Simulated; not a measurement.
# MoRh3 (database structure): how the settings move a relaxation

Question: which choices in the input matter for MoRh3 (database structure)?

Computed with an electronic-structure code (reference: DFT r2SCAN, plane waves, PAW, scalar-relativistic, no spin polarisation, unless a step's input says otherwise).

### 1 The structure to begin with

The structure is hexagonal, space group P6_3/mmc (No. 194). Conventional cell: a = 5.512 Å, b = 5.512 Å, c = 4.395 Å, α = 90.00°, β = 90.00°, γ = 120.00°. Mo (site symmetry -6m2) is surrounded by 12 Rh at 2.71 to 2.76 Å. Around Rh (site symmetry mm2) lie 4 Mo at 2.71 to 2.76 Å and 8 Rh at 2.72 to 2.76 Å.

Structure file:

```cif
data_structure
_symmetry_space_group_name_H-M 'P6_3/mmc'
_symmetry_Int_Tables_number 194
_cell_length_a 5.5124
_cell_length_b 5.5124
_cell_length_c 4.3950
_cell_angle_alpha 90.000
_cell_angle_beta 90.000
_cell_angle_gamma 120.000
_cell_volume 115.66
loop_
_atom_site_label
_atom_site_type_symbol
_atom_site_symmetry_multiplicity
_atom_site_Wyckoff_symbol
_atom_site_fract_x
_atom_site_fract_y
_atom_site_fract_z
_atom_site_occupancy
Mo1 Mo 2 d 0.33333 0.66667 0.75000 1
Rh1 Rh 6 h 0.83300 0.66600 0.75000 1
```

### 2 The reference run

File input.yaml:

```yaml
crystal:
  lattice:
    - [2.756223, 4.773913, 0.0]
    - [-2.756223, 4.773913, 0.0]
    - [0.0, 0.0, 4.395004]
  atoms:
    - { symbol: Mo, position: [0.3333, 0.3334, 0.25] }
    - { symbol: Mo, position: [0.6666, 0.6667, 0.75] }
    - { symbol: Rh, position: [0.833, 0.833, 0.25] }
    - { symbol: Rh, position: [0.167, 0.666, 0.75] }
    - { symbol: Rh, position: [0.334, 0.833, 0.25] }
    - { symbol: Rh, position: [0.167, 0.167, 0.75] }
    - { symbol: Rh, position: [0.833, 0.334, 0.25] }
    - { symbol: Rh, position: [0.666, 0.167, 0.75] }
  symmetry: { tolerance: 0.0003 }
kpoints:
  mp_grid: { grid: [4, 4, 4], shift: [0, 0, 0] }
magnetization:
  spin_polarized: false
scf:
  occupations: { method: fermi_dirac }
hamiltonian:
  pseudopotentials: { kind: paw }
  xc: r2scan
basis:
  ecutwfc: 500
output:
  forces: true
  stress: true
  eigenvalues: true
relax:
  max_steps: 40
  cell: {}
```

On the command line:

```sh
$ dft run input.yaml --threads 1 --pin off --max-ram 2560MiB --backend cpu --events-out ev --progress --plain --runs-dir out
```

Output, shortened:

```text
Warning: the atoms were moved onto the symmetric positions of the space group found under crystal.symmetry.tolerance 3.0e-4 (fractional; no operation is sought that the atoms, as they stand in a round, miss by more than twice it, and no atom is moved by as much as it), and the run uses [...]
Warning: RAYON_NUM_THREADS=1 ignored (pool sized by the plan → 1); use --threads N
[...]
Pseudopotentials: kind: paw
Pseudopotential: Mo, paw, valence charge 14, recommended cutoff 500 eV (meta_gga), Mo.paw
Pseudopotential: Rh, paw, valence charge 17, recommended cutoff 500 eV (meta_gga), Rh.paw
Functional definition: r2SCAN
[...]
Crystal: 8 atoms, lattice volume = 115.659 Å³
Basis set: ecut = 500 eV, 2879 PW (Γ), exchange–correlation on 180×180×144 points (64 copies of the dense FFT grid, shifted against one another)
Bands: 78, of which v1, the nominal top of the filled ones, is band 65 counted from 1 (64 counted from 0)
Symmetry: 24 space group operations
Space group: P63/mmc (ITA 194), of the structure as read, at distance tolerance 1.5e-3 Å
k-points: 12 of 64
[...]
SCF iter   1: F=—  HF=-48428.974977 eV  |F-HF|=—  |Δ(HF+E_count)|=         —  Δρ=2.09e-2  dr2=1.02e0  dr2_τ=1.54e-1  ethr=1.77e-3  ⟨swp⟩=5.1  Hψ=3115  notcnv=0
[...]
relax step   1: F+E_penalty+E_count = -48428.96958896 eV  Δ(F+E_penalty+E_count) = +0.000e0 eV  max|allowed force component| = 1.912e-2 eV/Å  Δτ_max = 0.0000 Å  P = -8.732 GPa  Ω = 115.659 Å³  (8 SCF iters, dr2 threshold 1.00e-7 eV, accepted)
[...]
Entropy (-TS):   -0.199140 eV (-24.893 meV/atom)
Fermi energy:    22.402420 eV
[...]
--- Forces (eV/Å), atoms counted from 1 ---
  atom   1  Mo    -0.00000000    -0.00000000     0.00000000
  atom   2  Mo     0.00000000     0.00000000     0.00000000
  atom   3  Rh    -0.00000000    -0.00004925     0.00000000
  atom   4  Rh     0.00004266    -0.00002463     0.00000000
  atom   5  Rh     0.00004266     0.00002463     0.00000000
  atom   6  Rh    -0.00000000     0.00004925     0.00000000
  atom   7  Rh    -0.00004266     0.00002463     0.00000000
  atom   8  Rh    -0.00004266    -0.00002463     0.00000000
[...]
--- Stress (GPa, compression-positive) ---
       -0.000811      -0.000000       0.000000
       -0.000000      -0.000811       0.000000
        0.000000       0.000000       0.000787
  P = ⅓ Tr σ = -0.0003 GPa (-0.003 kbar)
--- Band table (eV; the first three rows and the last of 12) ---
[...]
--- Relaxed structure (5 steps of the walk, 4 accepted, 2 SCFs on fresh bases) ---
  F+E_penalty+E_count = -48429.07219855 eV   max|allowed force component| = 4.925e-5 eV/Å   (the final SCF, on the basis selected at the relaxed cell)
  cell:  # Å, volume = 112.0286 Å³
    - [2.7289221045657825, 4.726631735005724, 0.0]
    - [-2.7289221045657825, 4.726631735005724, 0.0]
    - [0.0, 0.0, 4.342660607024441]
  atoms:
    - { symbol: Mo, position: [0.33333333333333337, 0.33333333333333337, 0.25] }
    - { symbol: Mo, position: [0.6666666666666667, 0.6666666666666667, 0.75] }
    - { symbol: Rh, position: [0.8330542862077087, 0.8330542862077087, 0.25] }
    - { symbol: Rh, position: [0.16694571379229153, 0.6661085724154172, 0.75] }
    - { symbol: Rh, position: [0.33389142758458284, 0.8330542862077086, 0.25] }
    - { symbol: Rh, position: [0.1669457137922915, 0.1669457137922915, 0.75] }
    - { symbol: Rh, position: [0.8330542862077085, 0.3338914275845829, 0.25] }
    - { symbol: Rh, position: [0.6661085724154171, 0.1669457137922916, 0.75] }
```

It took 87 s on 1 thread of Arm Neoverse V2, shared host; peak memory 0.75 GiB.

### 3 Changed: ecutwfc 250 eV

Edit input.yaml of step 2 so:

```diff
@@ -25,3 +25,3 @@
 basis:
-  ecutwfc: 500
+  ecutwfc: "250 eV"
 output:
```

On the command line:

```sh
$ dft run input.yaml --threads 1 --pin off --max-ram 2560MiB --backend cpu --events-out ev --progress --plain --runs-dir out
```

Output:

```text
Warning: the atoms were moved onto the symmetric positions of the space group found under crystal.symmetry.tolerance 3.0e-4 (fractional; no operation is sought that the atoms, as they stand in a round, miss by more than twice it, and no atom is moved by as much as it), and the run uses the moved positions. Before a round's move an operation carried an atom to 4.82e-4 Å from where it should land, the largest such distance. Atom 0 (counting from 0) moved farthest, by 3.18e-4 Å; the longest move in fractions of the cell, of whichever atom, is 0.24 of the tolerance, in 1 round. To run the atoms as typed, lower crystal.symmetry.tolerance until the operations that they miss are no longer found, or set crystal.symmetry.detect: false (a key that needs symmetry detection or time reversal refuses this as the deck is read). The positions used, in the order of the run's atom list: position: [0.3333333333333333, 0.33333333333333337, 0.25]; position: [0.6666666666666666, 0.6666666666666667, 0.75]; position: [0.833, 0.833, 0.25]; position: [0.167, 0.666, 0.75]; position: [0.33399999999999996, 0.833, 0.25]; position: [0.167, 0.16700000000000004, 0.75]; position: [0.833, 0.334, 0.25]; position: [0.6659999999999999, 0.16700000000000004, 0.75]; The lattice was moved too: crystal.lattice misses the space group found at crystal.symmetry.tolerance 3.0e-4 in a digit that the deck types, which is why this is a warning: making the lattice exact moves one of its numbers by a whole unit of that number's last typed decimal, or more. The operation that it misses by the most changes a squared length by the fraction 1.91e-6. The run uses the lattice that is a stretch of the typed one, with no rotation, onto the one that keeps every operation to a double's rounding (on a very oblique basis the stretch itself rounds by more); the deck's lattice vector that moved farthest moved by 3.04e-6 Å. To run the lattice as typed, set crystal.symmetry.tolerance under 1.91e-6, the least fraction by which an operation that the lattice misses changes a squared length (the same key also sets how far an atom may lie from its image, so lowering it can lose operations that the atoms keep only within it), or set crystal.symmetry.detect: false, as for the atoms. crystal.lattice made exact, in Å and degrees: [[2.7562214778193472, 4.773915636495685, 0.0], [-2.7562214778193472, 4.773915636495685, 0.0], [0.0, 0.0, 4.395004]]. Pasted over the deck's crystal.lattice, beside positions in fractional coordinates, it runs the same cell (given as lengths and angles, that cell in the form's own orientation, a rigid turn of the misfit's size from the one run here, for which a checkpoint.post_process_only pass over this run's state can be refused: where this run relaxes nothing, give such a pass this deck's own crystal.lattice, as typed; behind a relaxation, as crystal.lattice, the state's own cell, identity.cell in its checkpoint.json), and a matrix so pasted ends this notice, except on a very skew basis of the lattice, where the rounding of the pasted numbers themselves can read as a misfit: the cell is then moved again, and that move is told again. The lattice as run is in this notice's lattice.as_run_ang field (Run.prep()["deck_notices"] in Python, the deck_notice line of an events file, deck_notices of dft run --dry-run=json, or deck_notices in record.json in the deck's checkpoint.write directory).
Warning: basis.ecutwfc = 250 eV is below the records' recommended 500 eV, and the density's cutoff is lower with it unless basis.ecutrho_ratio is high enough to keep the records' density cutoff: compare with a run at a higher cutoff
Warning: RAYON_NUM_THREADS=1 ignored (pool sized by the plan → 1); use --threads N
The last accepted step is kept in <dir> (removed where the run ends without a failure and the disk answers)
Engine: dft, aarch64-unknown-linux-gnu
[... 4 set-up lines as earlier in the session ...]
  parameter k0 = 0.174
  parameter k1 = 0.065
  parameter a1 = 4.9479
  exchange = r2scan_x(k0 = k0, k1 = k1, a1 = a1)
  correlation = r2scan_c
Crystal: 8 atoms, lattice volume = 115.659 Å³
Basis set: ecut = 250 eV, 1037 PW (Γ), exchange–correlation on 120×120×96 points (64 copies of the dense FFT grid, shifted against one another)
Bands: 78, of which v1, the nominal top of the filled ones, is band 65 counted from 1 (64 counted from 0)
[... 2 set-up lines as earlier in the session ...]
k-points: 12 of 64
Non-local potential: Mo, projectors of the file, l = 0: 3, l = 1: 2, l = 2: 2, l = 3: 1
Non-local potential: Rh, projectors of the file, l = 0: 3, l = 1: 2, l = 2: 2, l = 3: 1
PAW form: soft (Blöchl's): semilocal exchange-correlation on the pseudo side does not see the compensation charge
PAW frozen core: Mo, regenerated for the run's functional (the file was generated under x = pbe(κ = 0.804, μ = 0.2195149727645171), c = pbe(β = 0.06672455060314922))
PAW frozen core: Rh, regenerated for the run's functional (the file was generated under x = pbe(κ = 0.804, μ = 0.2195149727645171), c = pbe(β = 0.06672455060314922))
PAW one-centre angular grid: Mo, 590 points (default); XC on 160 Gauss nodes
PAW one-centre angular grid: Rh, 590 points (default); XC on 160 Gauss nodes
Initial density: superposition of atomic densities (neutral atoms: chi_scale 0, normalization atom), corrected by the library's trained network
Initial wavefunctions: pseudopotential atomic-orbital guess
Functional: x = r2scan, c = r2scan; τ floored in thin density (d = 2e-4 eV/Å³)
SCF iter   1: F=—  HF=-48418.748463 eV  |F-HF|=—  |Δ(HF+E_count)|=         —  Δρ=4.74e-2  dr2=1.12e0  dr2_τ=5.64e-1  ethr=1.77e-3  ⟨swp⟩=5.2  Hψ=2710  notcnv=0
preconditioner: auto → Kerker (q_TF=auto, 2.782 Å⁻¹)  [metal: Δε(μ)=0.050 eV  Ē_g=5.396 eV  σ=0.100 eV  W_gap=0.12  n_scr=44 (ndim 8)  ℏωp=28.1 eV  f_vac=0.000  D(μ)=6.13/eV (n_scr^D=58)]
SCF iter   2: F=—  HF=-48418.575704 eV  |F-HF|=—  |Δ(HF+E_count)|=   1.73e-1  Δρ=2.33e-2  dr2=1.89e-1  dr2_τ=4.69e-2  ethr=8.59e-4  ⟨swp⟩=2.6  Hψ=1743  notcnv=0
SCF iter   3: F=—  HF=-48418.577698 eV  |F-HF|=—  |Δ(HF+E_count)|=   1.99e-3  Δρ=8.35e-3  dr2=1.27e-1  dr2_τ=1.23e-2  ethr=1.46e-4  ⟨swp⟩=3.0  Hψ=1800  notcnv=0
SCF iter   4: F=—  HF=-48418.570624 eV  |F-HF|=—  |Δ(HF+E_count)|=   7.07e-3  Δρ=3.62e-3  dr2=7.33e-3  dr2_τ=1.85e-3  ethr=9.78e-5  ⟨swp⟩=1.2  Hψ=938  notcnv=0
SCF iter   5: F=—  HF=-48418.572272 eV  |F-HF|=—  |Δ(HF+E_count)|=   1.65e-3  Δρ=5.28e-4  dr2=4.87e-4  dr2_τ=3.01e-5  ethr=5.64e-6  ⟨swp⟩=2.0  Hψ=1283  notcnv=0
SCF iter   6: F=—  HF=-48418.572324 eV  |F-HF|=—  |Δ(HF+E_count)|=   5.20e-5  Δρ=1.85e-4  dr2=5.96e-5  dr2_τ=2.88e-6  ethr=3.75e-7  ⟨swp⟩=1.5  Hψ=1037  notcnv=0
SCF iter   7: F=—  HF=-48418.572336 eV  |F-HF|=—  |Δ(HF+E_count)|=   1.21e-5  Δρ=3.99e-5  dr2=2.09e-6  dr2_τ=1.14e-7  ethr=4.58e-8  ⟨swp⟩=2.0  Hψ=1145  notcnv=0
SCF iter   8: F=—  HF=-48418.572337 eV  |F-HF|=—  |Δ(HF+E_count)|=   1.39e-6  Δρ=1.37e-5  dr2=3.89e-7  dr2_τ=2.20e-8  ethr=1.61e-9  ⟨swp⟩=2.0  Hψ=1388  notcnv=0
SCF iter   9: F=-48418.572337 eV  HF=-48418.572337 eV  |F-HF|=6.20e-9  |Δ(HF+E_count)|=   1.20e-7  Δρ=2.54e-6  dr2=9.92e-9  dr2_τ=1.57e-10  ethr=7.69e-11  ⟨swp⟩=4.0  Hψ=2735  notcnv=0
SCF 1 converged in 9 iterations: F = -48418.572337 eV  dr2 = 9.92e-9
relax step   1: F+E_penalty+E_count = -48418.57233729 eV  Δ(F+E_penalty+E_count) = +0.000e0 eV  max|allowed force component| = 5.975e-2 eV/Å  Δτ_max = 0.0000 Å  P = -2.072 GPa  Ω = 115.659 Å³  (9 SCF iters, dr2 threshold 1.00e-7 eV, accepted)
[... from here on, the SCF cycles and remarks between the steps are left out, and one step in 2 is shown ...]
relax step   2: F+E_penalty+E_count = -48419.84852176 eV  Δ(F+E_penalty+E_count) = -1.276e0 eV  max|allowed force component| = 6.977e-2 eV/Å  Δτ_max = 0.0042 Å  P = +12.435 GPa  Ω = 113.536 Å³  energy of the carried Pulay correction = +1.345e0 eV  (7 SCF iters, dr2 threshold 8.00e-7 eV, rejected (line search))
relax step   4: F+E_penalty+E_count = -48418.76765068 eV  Δ(F+E_penalty+E_count) = +5.457e-3 eV  max|allowed force component| = 9.222e-3 eV/Å  Δτ_max = 0.0009 Å  P = +0.023 GPa  Ω = 115.352 Å³  energy of the carried Pulay correction = +1.929e-1 eV  (7 SCF iters, dr2 threshold 6.13e-8 eV, accepted)
relax step   6: F+E_penalty+E_count = -48418.66173563 eV  Δ(F+E_penalty+E_count) = -1.126e-1 eV  max|allowed force component| = 1.884e-3 eV/Å  Δτ_max = 0.0001 Å  P = -0.411 GPa  Ω = 115.166 Å³  energy of the carried Pulay correction = +1.090e-1 eV  (6 SCF iters, dr2 threshold 8.00e-7 eV, accepted)
relax step   8: F+E_penalty+E_count = -48418.71387593 eV  Δ(F+E_penalty+E_count) = -1.501e-2 eV  max|allowed force component| = 5.048e-4 eV/Å  Δτ_max = 0.0000 Å  P = -0.026 GPa  Ω = 115.086 Å³  energy of the carried Pulay correction = +1.608e-1 eV  (5 SCF iters, dr2 threshold 8.93e-8 eV, accepted)
relax step  10: F+E_penalty+E_count = -48418.69263850 eV  Δ(F+E_penalty+E_count) = -7.429e-2 eV  max|allowed force component| = 2.887e-4 eV/Å  Δτ_max = 0.0001 Å  P = -0.064 GPa  Ω = 114.964 Å³  energy of the carried Pulay correction = +7.297e-2 eV  (5 SCF iters, dr2 threshold 8.00e-7 eV, accepted)
relax step  12: F+E_penalty+E_count = -48418.61506750 eV  Δ(F+E_penalty+E_count) = +8.843e-2 eV  max|allowed force component| = 3.462e-5 eV/Å  Δτ_max = 0.0000 Å  P = +0.077 GPa  Ω = 114.947 Å³  stress off target by 8.31e-1 GPa  SCF on the basis re-selected at this cell (its energy is not comparable with the rows above)  (7 SCF iters)
relax step  14: F+E_penalty+E_count = -48418.63053996 eV  Δ(F+E_penalty+E_count) = -2.950e-2 eV  max|allowed force component| = 6.382e-4 eV/Å  Δτ_max = 0.0000 Å  P = +0.100 GPa  Ω = 114.966 Å³  stress off target by 6.43e-1 GPa  SCF on the basis re-selected at this cell (its energy is not comparable with the rows above)  (7 SCF iters)
relax step  16: F+E_penalty+E_count = -48418.62390976 eV  Δ(F+E_penalty+E_count) = -1.041e-2 eV  max|allowed force component| = 4.116e-4 eV/Å  Δτ_max = 0.0000 Å  P = +0.042 GPa  Ω = 114.975 Å³  energy of the carried Pulay correction = -6.794e-3 eV  (6 SCF iters, dr2 threshold 1.35e-8 eV, accepted)
relax step  18: F+E_penalty+E_count = -48418.57280740 eV  Δ(F+E_penalty+E_count) = +1.817e-2 eV  max|allowed force component| = 4.036e-4 eV/Å  Δτ_max = 0.0001 Å  P = +0.029 GPa  Ω = 115.002 Å³  energy of the carried Pulay correction = -1.825e-2 eV  (4 SCF iters, dr2 threshold 7.28e-7 eV, accepted)
relax step  20: F+E_penalty+E_count = -48418.55438071 eV  Δ(F+E_penalty+E_count) = +1.843e-2 eV  max|allowed force component| = 1.037e-3 eV/Å  Δτ_max = 0.0001 Å  P = +0.086 GPa  Ω = 115.030 Å³  energy of the carried Pulay correction = -1.849e-2 eV  (4 SCF iters, dr2 threshold 5.00e-7 eV, accepted)
relax step  22: F+E_penalty+E_count = -48418.56763207 eV  Δ(F+E_penalty+E_count) = -2.332e-2 eV  max|allowed force component| = 2.555e-3 eV/Å  Δτ_max = 0.0000 Å  P = +0.090 GPa  Ω = 115.046 Å³  stress off target by 2.77e-1 GPa  SCF on the basis re-selected at this cell (its energy is not comparable with the rows above)  (7 SCF iters)
relax step  24: F+E_penalty+E_count = -48418.54870678 eV  Δ(F+E_penalty+E_count) = -1.075e-2 eV  max|allowed force component| = 2.279e-4 eV/Å  Δτ_max = 0.0000 Å  P = +0.001 GPa  Ω = 115.075 Å³  energy of the carried Pulay correction = -1.895e-2 eV  (5 SCF iters, dr2 threshold 1.35e-8 eV, accepted)
relax step  26: F+E_penalty+E_count = -48418.56826157 eV  Δ(F+E_penalty+E_count) = +1.219e-2 eV  max|allowed force component| = 3.167e-4 eV/Å  Δτ_max = 0.0000 Å  P = -0.004 GPa  Ω = 115.093 Å³  energy of the carried Pulay correction = -1.221e-2 eV  (4 SCF iters, dr2 threshold 1.09e-7 eV, accepted)
relax step  28: F+E_penalty+E_count = -48418.56170010 eV  Δ(F+E_penalty+E_count) = +6.561e-3 eV  max|allowed force component| = 3.272e-5 eV/Å  Δτ_max = 0.0000 Å  P = -0.003 GPa  Ω = 115.103 Å³  energy of the carried Pulay correction = -6.572e-3 eV  (4 SCF iters, dr2 threshold 6.10e-8 eV, accepted)
relax step  30: F+E_penalty+E_count = -48418.57473488 eV  Δ(F+E_penalty+E_count) = -7.404e-4 eV  max|allowed force component| = 9.437e-5 eV/Å  Δτ_max = 0.0000 Å  P = -0.003 GPa  Ω = 115.102 Å³  energy of the carried Pulay correction = +7.355e-4 eV  (4 SCF iters, dr2 threshold 1.89e-8 eV, accepted)
relax step  32: F+E_penalty+E_count = -48418.57297071 eV  Δ(F+E_penalty+E_count) = +1.764e-3 eV  max|allowed force component| = 1.080e-4 eV/Å  Δτ_max = 0.0000 Å  P = -0.007 GPa  Ω = 115.104 Å³  energy of the carried Pulay correction = -1.767e-3 eV  (3 SCF iters, dr2 threshold 1.37e-8 eV, accepted)
relax step  34: F+E_penalty+E_count = -48418.57081880 eV  Δ(F+E_penalty+E_count) = +2.152e-3 eV  max|allowed force component| = 1.045e-4 eV/Å  Δτ_max = 0.0000 Å  P = -0.012 GPa  Ω = 115.107 Å³  energy of the carried Pulay correction = -2.153e-3 eV  (4 SCF iters, dr2 threshold 8.98e-9 eV, accepted)
relax step  35: F+E_penalty+E_count = -48418.57081880 eV  Δ(F+E_penalty+E_count) = -7.858e-10 eV  max|allowed force component| = 1.091e-4 eV/Å  Δτ_max = 0.0000 Å  P = +0.009 GPa  Ω = 115.107 Å³  stress off target by 4.75e-2 GPa  SCF on the basis re-selected at this cell (its energy is not comparable with the rows above)  (5 SCF iters)
[... 1 line left out ...]
SCF converged after 5 iterations
Free energy (F): -48418.570819 eV
Harris-Foulkes:  -48418.570819 eV  (|F-HF|=5.82e-11)
Internal energy: -48418.359102 eV  (E = F + TS)
E sigma→0 (E₀):  -48418.464960 eV
Entropy (-TS):   -0.211717 eV (-26.465 meV/atom)
Fermi energy:    21.666645 eV
--- Per-component energies (eV) ---
  E_band       = -822.634870
  E_kinetic    = 4358.893673
  E_local      = -11234.296042  (includes V_loc(G=0)·N_el)
  E_nonlocal   = 2349.077170
  E_hartree    = 3931.236502
  E_xc         = -1665.693605
  E_vxc        = -2410.103025  (∫ρ·V_xc dr)
  E_paw        = -28037.514842  (= ΣΔE_a)
  E_vpaw       = -1911.382149  (= ΣTr[D̂ρ^β])
  E_aug_tail   = 0.026781  (compensation charges beyond the density's cutoff)
  E_vtau       = 162.674873  (kinetic-family band-sum trace: ∫τ·v_τ [+ j·A + Jᵃ·Aᵃ] dr)
  E_ewald      = -18117.426575
  E_core_change = -2.662164  (= ΣΔE_core)
  E_smearing   = -0.211717  (= −TS)
  E_closure    = -0.000000  (closes the sum)
  Σ components = -48418.570819   (vs F -48418.570819, Δ=0.00e0)
--- Forces (eV/Å), atoms counted from 1 ---
  atom   1  Mo    -0.00000000    -0.00000000     0.00000000
  atom   2  Mo     0.00000000     0.00000000    -0.00000000
  atom   3  Rh     0.00000000     0.00010906     0.00000000
  atom   4  Rh    -0.00009445     0.00005453     0.00000000
  atom   5  Rh    -0.00009445    -0.00005453     0.00000000
  atom   6  Rh    -0.00000000    -0.00010906    -0.00000000
  atom   7  Rh     0.00009445    -0.00005453    -0.00000000
  atom   8  Rh     0.00009445     0.00005453    -0.00000000
  max |Σ_I F_I| component: 4.62e-18 eV/Å
--- Stress (GPa, compression-positive) ---
       -0.009512       0.000000      -0.000000
        0.000000      -0.009512       0.000000
       -0.000000       0.000000       0.047461
  P = ⅓ Tr σ = 0.0095 GPa (0.095 kbar)
--- Band table (eV; the first three rows and the last of 12) ---
[... 4 lines left out ...]
--- Relaxed structure (22 steps of the walk, 21 accepted, 13 SCFs on fresh bases) ---
  F+E_penalty+E_count = -48418.57081880 eV   max|allowed force component| = 1.091e-4 eV/Å   (the final SCF, on the basis selected at the relaxed cell)
  cell:  # Å, volume = 115.1073 Å³
    - [2.7433040919077656, 4.751542067795851, 0.0]
    - [-2.7433040919077656, 4.751542067795851, 0.0]
    - [0.0, 0.0, 4.415341567493725]
  atoms:
    - { symbol: Mo, position: [0.3333333333333333, 0.3333333333333333, 0.25000000000000006] }
    - { symbol: Mo, position: [0.6666666666666666, 0.6666666666666666, 0.75] }
    - { symbol: Rh, position: [0.8328236034797367, 0.8328236034797367, 0.25000000000000006] }
    - { symbol: Rh, position: [0.16717639652026342, 0.6656472069594734, 0.75] }
    - { symbol: Rh, position: [0.3343527930405268, 0.8328236034797369, 0.25000000000000006] }
    - { symbol: Rh, position: [0.16717639652026337, 0.16717639652026337, 0.75] }
    - { symbol: Rh, position: [0.8328236034797368, 0.3343527930405269, 0.25000000000000006] }
    - { symbol: Rh, position: [0.6656472069594733, 0.1671763965202634, 0.75] }
```

It took 2.8 min on 1 thread of Arm Neoverse V2, shared host; peak memory 0.44 GiB.

Changing the cutoff moves the energy by +1.31 eV/atom, and the final volume goes from 112.03 to 115.11 Å³. The lower cutoff gives the higher energy: the smaller basis describes the state less well. The log warns that the cutoff is under what these potentials recommend, so the shift is basis error. Cost: 202 SCF cycles against 49, 2.8 min against 87 s. The variant is not converged in its settings.

[end of part 1 of 2]
